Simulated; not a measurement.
InP (wurtzite), relaxed with r2SCAN, was run in a plane-wave code under altered settings. All numbers are computed, without spin polarisation but where a row says otherwise.

```
In P
1.0
     4.17026    0.00000    0.00000
    -2.08513    3.61155    0.00000
     0.00000    0.00000    6.84488
In P
2 2
Direct
  0.33333 0.66667 0.00025
  0.66667 0.33333 0.50025
  0.33333 0.66667 0.37475
  0.66667 0.33333 0.87475
```

The base run's other keys:
```yaml
kpoints:
  mp_grid: { grid: [6, 6, 4] }
hamiltonian:
  xc: pbesol
scf:
  occupations: { method: fixed }
  n_extra_bands: 5
```

It takes 7 iterations with 1985 plane waves at 420 eV and 21 k points, and leaves a mean stress of -1.00 GPa. The gap over this mesh is 0.548 eV. It ran on 4 threads of Arm Neoverse N1, with other jobs on the host.

Outcomes, with energy and stress as changes against the base:

| setting | outcome | ΔF (meV/atom) | Δ mean stress (GPa) | gap on the mesh (eV) | iterations | wall time |
| --- | --- | --- | --- | --- | --- | --- |
| scf.occupations: methfessel_paxton 0.2 | converged | +0.1 | 0.00 | 0.548 | 7 | 2.6 s |
| crystal.symmetry.detect: false | converged | 0.0 | 0.00 | 0.548 | 7 | 8.8 s |
| scf.occupations: cold 0.05 | converged | 0.0 | 0.00 | 0.548 | 7 | 2.8 s |
| basis.xc_grid: 1 | converged | 0.0 | 0.00 | 0.548 | 7 | 2.7 s |
| kpoints.mp_grid.shift: [0, 0, 0.5] | converged | -0.5 | +0.03 | 1.148 | 7 | 2 s |
| scf.n_extra_bands: 0 | converged | 0.0 | 0.00 | 0.548 | 7 | 2.3 s |
| scf.occupations: gaussian 0.05 | converged | 0.0 | 0.00 | 0.548 | 7 | 2.7 s |
| scf.occupations: cold 0.5 | converged | 0.0 | 0.00 | 0.548 | 11 | 4 s |
| basis.ecutwfc: 300 | converged, warned | +57 | +0.06 | 0.566 | 7 | 1.9 s |
| hamiltonian.dispersion: d3bj | converged | -291 | -1.83 | 0.548 | 7 | 2.7 s |
| scf.occupations: gaussian 0.5 | converged | -0.7 | +0.06 | 0.549 | 8 | 2.8 s |
| scf.occupations: fermi_dirac 0.001 | converged | 0.0 | 0.00 | 0.548 | 7 | 2.8 s |
| scf.occupations: cold 0.2 | converged | 0.0 | 0.00 | 0.548 | 10 | 3.5 s |
| hamiltonian.dispersion: rvv10 | refused | – | – | – | – | 0.03 s |

A dash marks a value that wasn't obtained or can't be compared. Stress is positive in compression. The base took 2.8 s.

- kpoints.mp_grid.shift: [0, 0, 0.5]. The free energy moves by -0.5 meV an atom, the mean stress by +0.03 GPa and the gap on the mesh by +0.600 eV (to 1.148). The gap changes mostly because other points are sampled; a mesh that misses a band edge overestimates it.
- basis.ecutwfc: 300. 1213 plane waves in place of 1985. The free energy moves by +57 meV an atom, the mean stress by +0.06 GPa and the gap on the mesh by +0.018 eV (to 0.566). The basis is too small: these are errors of the cutoff. Warned: cutoff below recommended.
- hamiltonian.dispersion: d3bj. The free energy moves by -291 meV an atom, the mean stress by -1.83 GPa and the gap on the mesh by 0.000 eV (to 0.548). A pairwise correction adds to energy, forces and stress and leaves the bands alone.
- hamiltonian.dispersion: rvv10. It is rejected at once. Error: inconsistent input (hamiltonian.dispersion, hamiltonian.xc): `dispersion: rvv10` has no transferable b for PBE exchange — Sabatini et al. (2013) fitted b=6.3 to rPW86, and the PBE refits of Peng & Perdew (2017) are task-dependent (b=6.6 S22 / b=10.0 layered). Use `xc: {exchange: rpw86, correlation […]

Within 1 meV an atom, 0.1 GPa and 0.005 eV of the base stay: scf.occupations: methfessel_paxton 0.2; crystal.symmetry.detect: false; scf.occupations: cold 0.05; basis.xc_grid: 1; scf.n_extra_bands: 0; scf.occupations: gaussian 0.05; scf.occupations: cold 0.5; scf.occupations: gaussian 0.5; scf.occupations: fermi_dirac 0.001; scf.occupations: cold 0.2.

No spin-orbit coupling is included; it can move band edges with weight on the heavy atoms by tenths of an eV.
